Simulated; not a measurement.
**Field gradients at the nuclei in CaZnSi₂O₆**

The cell is a Materials Project structure (computed, not necessarily an observed phase), taken as it stands.

```cif
data_CaZnSi2O6
_symmetry_space_group_name_H-M 'C2/c'
_symmetry_Int_Tables_number 15
_cell_length_a 9.9643
_cell_length_b 9.0983
_cell_length_c 5.3247
_cell_angle_alpha 90.000
_cell_angle_beta 106.321
_cell_angle_gamma 90.000
loop_
_atom_site_label
_atom_site_type_symbol
_atom_site_symmetry_multiplicity
_atom_site_Wyckoff_symbol
_atom_site_fract_x
_atom_site_fract_y
_atom_site_fract_z
Ca Ca 4 e 0.5000 0.2027 0.2500
Zn Zn 4 e 0.5000 0.5960 0.2500
Si Si 8 f 0.2862 0.0921 0.7307
O9 O 8 f 0.3489 0.0175 0.4971
O13 O 8 f 0.3613 0.2470 0.8234
O17 O 8 f 0.1164 0.9105 0.1439
```

One atom of each set is listed; the run and its k-mesh use a cell of 20 atoms with edges of 6.75, 6.75, 5.32 Å.

The numbers come from a DFT calculation (r2SCAN, plane waves and PAW, scalar-relativistic, 500 eV cutoff, Γ-centred 3×3×4 k-points, Fermi–Dirac smearing 0.02 eV).

V_zz is the principal component of the electric field gradient with the largest magnitude, η = (V_xx − V_yy)/V_zz and C_Q = eQV_zz/h.

Ca-43: I = 7/2, Q = -40.80 mb; ⁶⁷Zn: I = 5/2, Q = 122.0 mb; O-17: I = 5/2, Q = -25.58 mb. Q values from Pyykkö, Mol. Phys. 116, 1328 (2018).

| site | atoms | first shell | V_xx, V_yy, V_zz (10²¹ V/m²) | η | C_Q (MHz) |
| --- | --- | --- | --- | --- | --- |
| Ca | 2 | 8 O at 2.34–2.82 Å | -0.099, -4.00, 4.10 | 0.95 | -4.04 |
| Zn | 2 | 6 O at 2.09–2.21 Å | 0.40, 1.52, -1.92 | 0.59 | -5.65 |
| Si | 4 | 4 O at 1.61–1.70 Å | 1.09, 3.26, -4.34 | 0.50 | – |
| O9 | 4 | 2 Si at 1.68–1.70 Å, angle 137°; also 2 Ca at 2.64–2.82 Å | -3.25, -5.03, 8.28 | 0.21 | -5.12 |
| O13 | 4 | 1 Si at 1.61 Å, 1 Zn at 2.10 Å, 1 Ca at 2.34 Å | -2.87, -3.44, 6.30 | 0.09 | -3.90 |
| O17 | 4 | 1 Si at 1.62 Å, 2 Zn at 2.09–2.21 Å; also 1 Ca at 2.37 Å | -1.47, -3.77, 5.23 | 0.44 | -3.24 |

At O13 and O17 V_zz points along its shortest bond, to Si (within 11°) in each case. At O9 V_zz runs parallel to the line that joins its two neighbours (within 5°).

Si has no stable isotope with a ground-state quadrupole moment in the table, so no C_Q is given.

At this cell the r2SCAN pressure is -6 GPa, so with r2SCAN the cell would shrink if it were relaxed. The entry's cell may itself be off. The largest force is 0.4 eV/Å, so the atoms aren't at the calculated equilibrium and relaxing them would move these values. With these PAW files V_zz is typically within 2 to 3 % of all-electron values, but misses above 10 % occur on Zn. Where η is near 1 the sign of V_zz means little.

Time and hardware: the run behind this (20 atoms in its input) took 53 s of wall time on one thread of Intel Xeon Platinum 8488C (Sapphire Rapids). Launch command: `dft run input.yaml --threads 1 --pin off --max-ram 2560MiB --backend cpu --events-out ev --progress --plain --runs-dir out`. The host was shared with other jobs. The program was a development build.
